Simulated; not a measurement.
The system is YbI2.

```xyz
3
Lattice="4.4957 0.0000 0.0000 -2.2478 3.8934 0.0000 0.0000 0.0000 7.6970" Properties=species:S:1:pos:R:3 pbc="T T T"
Yb    0.0000    0.0000    0.0000
I     2.2478    1.2978    1.7771
I     0.0000    2.5956    5.9199
```

The cell comes from a database or a generator and needn't be the stable form of this composition.

Base run:

```yaml
Program: an electronic-structure code
Functional: PBEsol
Potentials_or_basis: built-in PAW
Cutoff: 420 eV
Density_cutoff: 1680 eV
k_mesh: 7 × 7 × 4
Occupations: fermi-dirac, width 0.05 eV
Spin: collinear spin, ferromagnetic start
Starting_moments: "[1.0, 0.0, 0.0] μB"
```

Its results: band gap on the k mesh 0.91 eV, indirect (least direct gap 0.94 eV); pressure -1.3 GPa; net moment 0.00 μB per cell; largest force 0.190 eV/Å.

Task: The run is repeated on the same cell with these changes: functional from PBEsol to LDA. What comes out?

Result: Band gap on the k mesh 0.92 eV, indirect (least direct gap 0.96 eV); pressure -2.4 GPa; net moment 0.00 μB per cell; largest force 0.341 eV/Å.

LDA binds more tightly than PBEsol, so the same cell stands under less pressure.

Caveats: spin-orbit coupling is left out, which moves the levels of the heavy elements; without U or exact exchange the f levels are misplaced, which can shift volumes; the PAW data sets come from PBE, with cores solved anew for the run's functional, which leaves a small shift of forces and pressure; this functional lacks dispersion, which binds the layers, so the pressure and a relaxed spacing across them are unreliable (some runs).

A k mesh can miss the band edges.

Not every run made on this cell is shown here.

Wall time of the runs with 3 atoms in the input: PBEsol band structure, 14 s on 2 threads of Intel Xeon 6975P-C (Granite Rapids); LDA band structure, 45 s on 2 threads of Intel Xeon at 2.7 GHz. Launch command: `dft run input.yaml --threads 2 --pin off --max-ram 5632MiB --backend cpu --events-out ev --progress --plain --runs-dir out`. This isn't a like-for-like benchmark. The hosts were shared, so the times are rough. The program was a development build.
